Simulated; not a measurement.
Input and output of a field-response calculation (clamped ions) on a 10-atom cell of In2S3 (R-3c) from a materials database (a PAW code, r2SCAN). The cell was relaxed beforehand with r2SCAN.

```yaml
crystal:
  lattice:
    - [3.301536635, 1.906143065, 5.9062515386]
    - [-3.301536635, 1.906143065, 5.9062515386]
    - [0.0, -3.8122861299, 5.9062515386]
  atoms:
    - { symbol: In, position: [0.8544161616, 0.8544161616, 0.8544161616] }
    - { symbol: In, position: [0.6455838384, 0.6455838384, 0.6455838384] }
    - { symbol: In, position: [0.1455838384, 0.1455838384, 0.1455838384] }
    - { symbol: In, position: [0.3544161616, 0.3544161616, 0.3544161616] }
    - { symbol: S, position: [0.0495542095, 0.75, 0.4504457905] }
    - { symbol: S, position: [0.75, 0.4504457905, 0.0495542095] }
    - { symbol: S, position: [0.4504457905, 0.0495542095, 0.75] }
    - { symbol: S, position: [0.9504457905, 0.25, 0.5495542095] }
    - { symbol: S, position: [0.5495542095, 0.9504457905, 0.25] }
    - { symbol: S, position: [0.25, 0.5495542095, 0.9504457905] }
kpoints:
  mp_grid: { grid: [4, 4, 4] }
hamiltonian:
  xc: r2scan
scf:
  occupations: { method: fixed }
dielectric: {}
```

In the abridged output below, numbers in square brackets stand for lines, or ends of lines, that were taken out.
```
Functional definition: r2SCAN
Crystal: 10 atoms, lattice volume = 223.015 Å³
Basis set: ecut = 500 eV, 5655 PW (Γ)
Bands: 54, of which v1, the nominal top of the filled ones, is band 44 counted from 1 (43 counted from 0)
Symmetry: 12 space group operations
[1]
SCF 1 converged in 9 iterations: F = -27889.625768 eV  dr2 = 2.74e-11
SCF 1 converged in 5 iterations: F = -27888.960733 eV  dr2 = 5.01e-8
SCF converged after 9 iterations
Free energy (F): -27889.625768 eV
Fermi energy:    6.504058 eV
  ε∞ (high-frequency dielectric tensor):
[2]
  Born effective charges Z* (e; rows j = field, columns β = displacement):
    site 0:
         3.88137    0.14569    0.00000
        -0.14569    3.88137    0.00000
         0.00000    0.00000    3.83354
    site 1:
         3.88137   -0.14569    0.00000
         0.14569    3.88137    0.00000
         0.00000    0.00000    3.83354
    site 2:
         3.88137    0.14569    0.00000
        -0.14569    3.88137    0.00000
         0.00000    0.00000    3.83354
    site 3:
         3.88137   -0.14569    0.00000
         0.14569    3.88137    0.00000
         0.00000    0.00000    3.83354
    site 4:
        -2.54404   -0.07541    0.53596
        -0.07541   -2.63112   -0.30944
         0.73241   -0.42286   -2.55570
    site 5:
        -2.54404    0.07541   -0.53596
         0.07541   -2.63112   -0.30944
        -0.73241   -0.42286   -2.55570
    site 6:
        -2.67466    0.00000    0.00000
         0.00000   -2.50050    0.61887
         0.00000    0.84572   -2.55570
    site 7:
        -2.54404   -0.07541    0.53596
        -0.07541   -2.63112   -0.30944
         0.73241   -0.42286   -2.55570
    site 8:
        -2.67466    0.00000    0.00000
         0.00000   -2.50050    0.61887
         0.00000    0.84572   -2.55570
    site 9:
        -2.54404    0.07541   -0.53596
         0.07541   -2.63112   -0.30944
        -0.73241   -0.42286   -2.55570
  ε∞ is read to err by 7.2e-2, Z* by 2.8e-2 e
```

**Question.** Give the withheld lines. They hold ε∞ (with the ionic part, where printed), the count of irreducible k points.

**Answer.**
```
[1]
k-points: 24 of 64 (irreducible under 2 space group operations, time reversal used)
[2]
        7.939431     0.000000     0.000000
        0.000000     7.939431     0.000000
        0.000000     0.000000     7.823859
```

ε∞: 7.94 along x and y, 7.82 along z. Born charges, averaged over directions: In +3.87, S -2.58 e. The program notes that the ground state's band table doesn't vouch for all the bands that the response reads.

It took 2.2 min on 1 × NVIDIA H100 80GB HBM3 with 2 threads of AMD EPYC 7R13 Processor (Zen 3), with other jobs on the host, load about 4.1 per core; peak host memory 6 GiB.

Spin-unpolarised throughout; all numbers are computed.
